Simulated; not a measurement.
## Structure relaxation of CaSiO3

All numbers below come from an electronic-structure code, DFT PBE, scalar-relativistic, plane waves, PAW. Cutoff 420 eV, Γ-centred k mesh, Gaussian smearing, no spin polarisation in the final step.

A relaxed cell is given with its space group left out.

```
Ca Si O
1.0
    -2.55048    3.59249    2.55969
     2.55048   -3.59249    2.55969
     2.55048    3.59249   -2.55969
Ca Si O
2 2 6
Cartesian
  0.0000 1.7962 2.5540
  2.5505 1.7962 0.0057
  0.0000 3.5925 0.0000
  0.0000 0.0000 0.0000
  2.5505 -1.7962 2.3628
  0.0000 5.3887 0.1969
  1.2752 3.4504 1.2798
  1.2752 3.7346 -1.2798
  -1.2752 3.4504 1.2798
  1.2752 0.1421 1.2798
```

The zero of energy is the elements' standard structures at the same level (O₂ as a molecule); no fitted shifts are applied.

Q: What space group does it have?

A: Imma (No. 74). Conventional cell: a = 5.101 Å, b = 7.185 Å, c = 5.119 Å. Ca is coordinated by 12 O at 2.37–2.75 Å (next Si at 3.12 Å); Si has 6 O at 1.81 Å; O on Wyckoff site e (2 atoms of the primitive cell) is coordinated by 2 Si at 1.81 Å; around O on Wyckoff site g (4 atoms of the primitive cell) lie 2 Si at 1.81 Å.

Q: What is its formation energy per atom?

A: -2.775 eV/atom.

Q: Is it a metal?

A: No, the gap on the 6×6×6 mesh is 3.76 eV.

The final run used a 6×6×6 mesh on its 10-atom cell and 0.02 eV smearing.

Cost: 2 runs of about 1.2 core-minutes in all, on Arm Neoverse V2 (shared hosts).